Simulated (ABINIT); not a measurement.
Input of an ABINIT 10.8.3 (patched build) run:

run.abi

```
# Datasets: one volume each
ndtset 7
getwfk -1
scalecart1 3*0.9795861087
scalecart2 3*0.9864848297
scalecart3 3*0.9932883884
scalecart4 3*1.0000000000
scalecart5 3*1.0066227096
scalecart6 3*1.0131594038
scalecart7 3*1.0196128224

# Pseudopotentials
pp_dirpath "./"
pseudos "Cu.GGA_PBE-JTH.xml, O.GGA_PBE-JTH.xml"

# Structure
acell 2.9328708085 2.9328708085 5.155928 Angstrom
rprim
     0.6788461306    -0.7342805533     0.0000000000
     0.6788461306     0.7342805533     0.0000000000
     0.0000000000     0.0000000000     1.0000000000
ntypat 2
znucl 29 8
natom 4
typat 1 1 2 2
xred
     0.5000000000     0.0000000000     0.0000000000
     0.0000000000     0.5000000000     0.5000000000
     0.5000000000     0.5000000000     0.2500000000
     0.5000000000     0.5000000000     0.7500000000
chkprim 0
chksymtnons 0
tolsym 1.0e-6

# Plane-wave basis
ecut 707.496042 eV
pawecutdg 48.0
pawxcdev 0

# k points
kptopt 1
ngkpt 9 9 5
nshiftk 1
shiftk 0.0 0.0 0.0

# Exchange and correlation
ixc -116133

# Bands and occupations
nband 30
occopt 3
tsmear 0.05 eV

# SCF cycle
nstep 100
tolvrs 1.0e-9

# Output
iomode 3
prtwf 1
prtden 0
prteig 0
prtebands 0
```

Potentials or basis: JTH PAW PBE v2.0.

Run with:

```console
$ abinit run.abi > log 2>&1
```

(1) Estimate the equilibrium volume.

(2) Estimate the pressure derivative of the bulk modulus.

(3) What does it give for the bulk modulus at fixed shape and positions?

Answers

(1) 10.69 Å³/atom.

(2) 4.8.

(3) 175 GPa.

Caveat: pressures at fixed basis lie under the slope of the energies; the cell was scaled at fixed shape and fractional positions, which overstates the stiffness of a crystal with free parameters, most of all of layers and chains; the PAW data sets were made with another functional, which shifts forces and pressure a little; the run has no spin polarisation.

Cost: the PBEsol equation of state behind this (4 atoms in its input) needed 13 min (wall time) on one thread of Intel Xeon 6975P-C (Granite Rapids). The host was shared with other jobs, which can slow a run.
